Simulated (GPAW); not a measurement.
Wanted: an ASE script for a GPAW 26.7.0 run.

| Quantity | Value |
| --- | --- |
| Task | relaxation of cell and atoms |
| Functional | PBE |
| Potentials or basis | GPAW PAW data sets (gpaw-data 1.2.1) |
| Cutoff | 600 eV |
| Basis | pw |
| k mesh | 8 × 8 × 8 |
| Occupations | fermi-dirac, width 0.05 eV |
| Spin | no spin polarisation |
| Maxiter | 150 |
| Optimizer | BFGS |
| Fmax | 0.02 eV/Å |
| Max steps | 60 |
| Convergence | density=1e-05 forces=0.0001 |

The structure of GaSb lies in POSCAR:

```
GaSb
1.0
    0.0000000000      3.0590000000      3.0590000000
    3.0590000000      0.0000000000      3.0590000000
    3.0590000000      3.0590000000      0.0000000000
Sb Ga
1 1
Direct
    0.7500000000      0.7500000000      0.7500000000
    0.0000000000      0.0000000000      0.0000000000
```

These files were run (other wordings do the same):

run.py

```python
from ase.filters import FrechetCellFilter
from ase.io import read, write
from ase.optimize import BFGS
from gpaw import GPAW, PW

atoms = read('POSCAR')

calc = GPAW(mode=PW(600),
            xc='PBE',
            kpts={'size': (8, 8, 8), 'gamma': True},
            occupations={'name': 'fermi-dirac', 'width': 0.05},
            nbands=18,
            convergence={'density': 1e-05, 'forces': 0.0001},
            maxiter=150,
            txt='gpaw.txt')
atoms.calc = calc
opt = BFGS(FrechetCellFilter(atoms), trajectory='relax.traj', logfile='-')
done = opt.run(fmax=0.02, steps=60)
calc.write('gs.gpw')
write('result.traj', atoms)
print('Converged:', done)
print('Cell:', atoms.cell.cellpar().round(4))
print('Volume:', round(atoms.get_volume(), 4))
print(atoms.get_scaled_positions().round(5))
```

Potentials or basis: GPAW PAW data sets (gpaw-data 1.2.1), pw.

The run is started by

```console
$ OMP_NUM_THREADS=1 python run.py
```

Results of the run:

The relaxed volume is 29.94 Å³/atom. The relaxed cell is a = 4.391 Å, b = 4.391 Å, c = 4.391 Å, α = 60.00°, β = 60.00°, γ = 60.00°, the space group after relaxing (to 0.05 Å) is F-43m (No. 216) and the energy gained by relaxing is 9.7 meV/atom. The ionic steps are 3, the pressure after relaxing is 0.1 GPa and the band gap on the k mesh is none (metal or under the smearing width).

Caveat: the real-space grid changes only in steps as the cell moves.

Wall time 39 s on 1 thread of Arm Neoverse V2 (shared host), peak memory 0.2 GiB.
